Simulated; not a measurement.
# Zone-centre phonons of TlCl at 21 GPa: input and output

Theory: DFT PBEsol, scalar-relativistic, plane waves, PAW.

It can be run as:
```bash
dft run input.yaml --threads 1 --pin off --backend cpu --events-out ev --progress --plain --runs-dir out  # memory cap (--max-ram) not shown
```

Input (bare energies are in eV):
```yaml
crystal:
  lattice:
    - [0.0, 2.8029491543, 2.8029491543]
    - [2.8029491543, 0.0, 2.8029491543]
    - [2.8029491543, 2.8029491543, 0.0]
  atoms:
    - { symbol: Tl, position: [0.0, 0.0, 0.0] }
    - { symbol: Cl, position: [0.5, 0.5, 0.5] }
basis:
  ecutwfc: 420
kpoints:
  mp_grid: { grid: [8, 8, 8] }
hamiltonian:
  xc: pbesol
scf:
  occupations: { method: fixed }
output:
  eigenvalues: true
phonons:
  method: dfpt
  eigenvectors: true
```

Results section of the output:
```
--- Phonons (Γ-DFPT): 2 representative perturbations + reference, on 59 of 512 k-points (Σ response iterations 6) ---
  k mesh reduced under 8 symmetry operations, with k and −k counted as one. Each operation leaves every solved perturbation unchanged. A smaller set is not used because it would not reduce the number of displacements ...
  ASR residual: 7.114e-5 → 0.000e0 eV/Å²; symmetrization residual: 1.511e-5 eV/Å²
  ASR residual per site (eV/Å²): 7.11e-5 2.92e-5
  Γ frequencies (cm⁻¹): 0.00 0.00 0.00 143.51 143.51 143.51
  non-analytic LO–TO correction: not included (Born effective charges unavailable; polar crystals: no LO–TO splitting at Γ)
```

Spin–orbit coupling is left out, which matters for heavy elements. Other phases may be more stable at this pressure. The bands were filled as in an insulator; under compression the gap may have closed between mesh points.

This rock-salt form isn't the usual stable structure of the compound at low pressure.

The PBEsol phonon run behind this needed 6.6 s of wall time on one thread (processor not recorded). The program was a development build.
